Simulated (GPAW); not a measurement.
Crystal: SiO2.

```
Si O
1.0
     4.23317    0.00000    0.00000
     0.00000    4.23317    0.00000
     0.00000    0.00000    2.69349
Si O
2 4
Direct
  0.00000 0.00000 0.00000
  0.50000 0.50000 0.50000
  0.80684 0.19316 0.50000
  0.30684 0.30684 0.00000
  0.19316 0.80684 0.50000
  0.69316 0.69316 0.00000
```

The cell comes from a database or a generator and needn't be the stable form of this composition.

Program: GPAW 26.7.0. Alike in all runs: no spin polarisation; cell as given; cutoff (eV) 800; smearing fermi-dirac 0.05 eV.

Task: Order these runs on this cell by their band gap on the k mesh, lowest first.
A. level TB-mBJ; potentials or basis GPAW PAW data sets for LDA (gpaw-data 1.2.1), pw; k mesh 6 × 6 × 8
B. level PBEsol; potentials or basis PAW data sets generated in the run's folder for this functional, pw; k mesh 5 × 5 × 8; band path GXMGZRAZ,XR,MA; band points 60
C. level r2SCAN; potentials or basis GPAW PAW data sets (gpaw-data 1.2.1), pw; k mesh 5 × 5 × 8; band path GXMGZRAZ,XR,MA; band points 60

Result: B (5.02 eV), C (6.08 eV), A (6.84 eV).

Caveats: a model potential gives levels but no total energy (some runs).

A k mesh can miss the band edges.

Not every run made on this cell is shown here.

Wall-clock times with 6 atoms in the input: PBEsol band structure, 2.1 min on one thread of Arm Neoverse V1; r2SCAN band structure, 4 min on one thread of Arm Neoverse V2; TB-mBJ single point, 4 min on one thread of Arm Neoverse V2. The times give a sense of scale, and aren't a controlled comparison. The hosts were shared, so the times are rough.
